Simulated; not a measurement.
This GeF2 structure is the end of a relaxation. The cell was found from a structure generator's guess, not taken from experiment.

All numbers below come from DFT PBE, scalar-relativistic, plane waves, PAW. Cutoff 420 eV, Γ-centred mesh, Gaussian smearing, no spin polarisation.

```cif
data_structure
_symmetry_space_group_name_H-M 'P 1'
_symmetry_Int_Tables_number 1
_cell_length_a 4.0393
_cell_length_b 4.0393
_cell_length_c 2.6831
_cell_angle_alpha 90.000
_cell_angle_beta 90.000
_cell_angle_gamma 90.000
_cell_volume 43.78
loop_
_atom_site_label
_atom_site_type_symbol
_atom_site_fract_x
_atom_site_fract_y
_atom_site_fract_z
_atom_site_occupancy
Ge1 Ge 0.50000 0.50000 0.50000 1
F1 F 0.00000 0.50000 0.50000 1
F2 F 0.50000 0.00000 0.50000 1
```

The zero of energy is the elements' standard structures at the same level (F₂ as a molecule); no fitted shifts are applied.

Problem. What space group does it have?

Solution. P4/mmm (No. 123). Conventional cell: a = 4.039 Å, c = 2.683 Å. Around Ge lie 4 F at 2.02 Å; around F lie 2 Ge at 2.02 Å.

Problem. How far does it lie from the elements in energy?

Solution. −1.88 eV/atom.

Problem. Is it a metal?

Solution. There is no gap on the 12×12×18 mesh, but valence and conduction bands overlap by only 0.05 eV, so at this level it is a semimetal.

The last run used a 12×12×18 mesh (in the run's order of axes) for its 3-atom cell and Gaussian smearing of 0.10 eV. The zero gap may come from the functional, which often closes small gaps. A structure relaxed within its symmetry needn't be a true minimum. Another cell of GeF2 relaxed alike, in P2_12_12_1 (a cell as deposited in COD), lies 219 meV/atom lower, so this cell isn't the stable form at this level.

Wall times, where recorded: PBE single point (3 atoms), 1.8 s; PBE cell relaxation (3 runs, 3 to 12 atoms), 19 s to 8.5 min each. They ran on one thread of Intel Xeon Platinum 8259CL (Skylake/Cascade Lake). Launch command: `dft run input.yaml --threads 1 --pin off --max-ram 2560MiB --backend cpu --events-out ev --progress --plain --runs-dir out`. This isn't a like-for-like benchmark. The hosts were shared with other jobs. The program was a development build.
